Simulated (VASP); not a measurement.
**LaSe under changes of volume**

One of the cells (26.118 Å³/atom); the others are scaled copies at fixed shape and fractional positions:

```
La Se
1.0
     3.73817    0.00000    0.00000
     0.00000    3.73817    0.00000
     0.00000    0.00000    3.73817
La Se
1 1
Direct
  0.00000 0.00000 0.00000
  0.50000 0.50000 0.50000
```

The cell comes from a database or a generator and needn't be the stable form of this composition.

| Quantity | Value |
| --- | --- |
| Program | VASP 6.6.1 |
| Functional | PBE |
| Potentials or basis | VASP PAW PBE potentials, release 64 (La, Se) |
| Cutoff | 520 eV |
| k mesh | 7 × 7 × 7 |
| Occupations | fermi-dirac, width 0.05 eV |
| Spin | no spin polarisation |

```tsv
volume (Å³/atom)	energy over the lowest point (meV/atom)	pressure (GPa)
24.070	18.57	4.7
24.582	?	?
25.094	0.00	1.3
26.118	0.75	-1.4
26.631	7.16	-2.5
27.143	17.06	-3.6
```

Q: What does the run at 24.582 Å³/atom give?

A: Energy over the lowest point 6.60 meV/atom; pressure 2.9 GPa.

Worked out: A Birch-Murnaghan fit of order 3 (a polynomial in V^(-2/3)) to the other rows has its minimum at 25.55 Å³/atom with B0 = V·E''(V) = 68 GPa and B' = 4.4. It gives 6.60 meV/atom at 24.582 Å³/atom, against the run's 6.60, and -dE/dV = 2.9 GPa, against 2.9.

Energies are extrapolated to zero smearing.

Time and hardware: 6 timed runs behind this (PBE equation of state; inputs of 2 atoms) needed 9.2 to 10 s of wall time each (median 9.9 s), on one MPI rank of Intel Xeon 6975P-C (Granite Rapids). Launch command: `mpirun -np 1 vasp_std > vasp.out`. The hosts were shared, so the times are rough.
